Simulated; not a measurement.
# Pressure against volume: NbN

Space group P-6m2 (No. 187). a = 2.940 Å, b = 2.940 Å, c = 2.790 Å, α = 90.00°, β = 90.00°, γ = 120.00°
```csv
atom,site,symmetry,x,y,z
Nb,1b,-6m2,0.0000,0.0000,0.5000
N,1e,-6m2,0.6667,0.3333,0.0000
```

The runs use the primitive cell with vectors (2.940, 0.000, 0.000), (-1.470, 2.546, 0.000), (0.000, 0.000, 2.790) Å, to which the k mesh refers.

The geometry is COD entry 1539262, unchecked; take it as a test cell.

Levels of theory: DFT, PBE, all-electron LAPW, scalar-relativistic; DFT, PBE, PAW with the program's default frozen-core files, scalar-relativistic.

For LAPW: a Γ-centred 16×16×15 k mesh, Fermi–Dirac smearing of 0.05 eV, basis error target 0.25 meV/atom, no spin polarisation. PAW takes a cutoff of 420 eV at this cell. The runs share mesh, smearing and spin set-up. Plane-wave (PAW) pressures include the program's estimate of the Pulay term.

The cell above is scaled evenly, with fractional coordinates and shape held.

```json
{"V/V(cell)": "0.9405", "V (Å³/atom)": "9.821", "P, LAPW (GPa)": "43.95", "P, PAW (GPa)": "43.91", "free energy over the lowest listed, PAW (meV/atom)": "142.5"}
{"V/V(cell)": "0.9800", "V (Å³/atom)": "10.234", "P, LAPW (GPa)": "25.36", "P, PAW (GPa)": "25.32", "free energy over the lowest listed, PAW (meV/atom)": "54.2"}
{"V/V(cell)": "1.0000", "V (Å³/atom)": "10.442", "P, LAPW (GPa)": "17.27", "P, PAW (GPa)": "17.24", "free energy over the lowest listed, PAW (meV/atom)": "26.6"}
{"V/V(cell)": "1.0200", "V (Å³/atom)": "10.651", "P, LAPW (GPa)": "?", "P, PAW (GPa)": "?", "free energy over the lowest listed, PAW (meV/atom)": "?"}
{"V/V(cell)": "1.0600", "V (Å³/atom)": "11.069", "P, LAPW (GPa)": "-2.62", "P, PAW (GPa)": "-2.65", "free energy over the lowest listed, PAW (meV/atom)": "0.0"}
```

Question: Fill in the row V/V(cell) = 1.0200.

Answer: P, LAPW (GPa) = 9.96, P, PAW (GPa) = 9.93, free energy over the lowest listed, PAW (meV/atom) = 8.9.

Question: What do Birch–Murnaghan fits to the pressures give?

Answer: LAPW: V0 = 10.97 Å³/atom, B0 = 313 GPa, B0′ = 4.2; PAW: V0 = 10.97 Å³/atom, B0 = 313 GPa, B0′ = 4.2.

PAW's V0 lies -0.01 % from the all-electron value and its B0 0.0 %. With shape and internal coordinates held, B0 is an upper bound to the relaxed modulus.

Run times: 10 timed runs behind this (inputs of 2 atoms) took 7.7 to 85 s of wall time each (median 51 s), on one thread (processor not recorded). The program was a development build.
